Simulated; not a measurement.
Crystal: MnGe.

```
Ge Mn
1.0
     4.72500    0.00000    0.00000
     0.00000    4.72500    0.00000
     0.00000    0.00000    4.72500
Ge Mn
4 4
Cartesian
  0.7448 0.7448 0.7448
  3.1073 1.6177 3.9802
  3.9802 3.1073 1.6177
  1.6177 3.9802 3.1073
  4.0771 4.0771 4.0771
  1.7146 3.0104 0.6479
  0.6479 1.7146 3.0104
  3.0104 0.6479 1.7146
```

The cell is a database's computed one.

Alike in all runs: program unnamed; functional PBEsol; potentials or basis built-in PAW; cutoff 420 eV (not typed: the program's choice for these potentials); k mesh 6 × 6 × 6; occupations fermi-dirac, width 0.05 eV.

Starts and where they ended:

| start | free energy over the lowest (meV/atom) | net moment (μB) | site or absolute moments (μB) | gap |
| --- | --- | --- | --- | --- |
| collinear spin, random start of up to 1.19 μB | 0.0 | -7.70 | Ge +0.09; Mn -2.00 | none (metal or under the smearing width) |
| no spin polarisation | 75.6 | - | - | none (metal or under the smearing width) |
| collinear spin, ferromagnetic start of up to 5.5 μB | 0.0 | 7.70 | Ge -0.09; Mn +2.00 | none (metal or under the smearing width) |
| collinear spin, ferrimagnetic start of up to 4 μB | 0.0 | 7.70 | Ge -0.09; Mn +2.00 | none (metal or under the smearing width) |
| collinear spin, ferromagnetic start of up to 4 μB | 0.0 | 7.70 | Ge -0.09; Mn +2.00 | none (metal or under the smearing width) |

Allowing spin polarisation gains 76 meV/atom. A still lower state may exist.

Caveats: the starting moments weren't kept (some runs).

Run times: 5 timed runs behind this (PBEsol single point; inputs of 8 atoms) took 5 s to 3.9 min of wall time each (median 49 s), on 4 threads of Arm Neoverse V1. Launch command: `dft run input.yaml --threads 4 --pin off --max-ram 11264MiB --backend cpu --events-out ev --progress --plain --runs-dir out`. The hosts were shared, and the program was a development build.
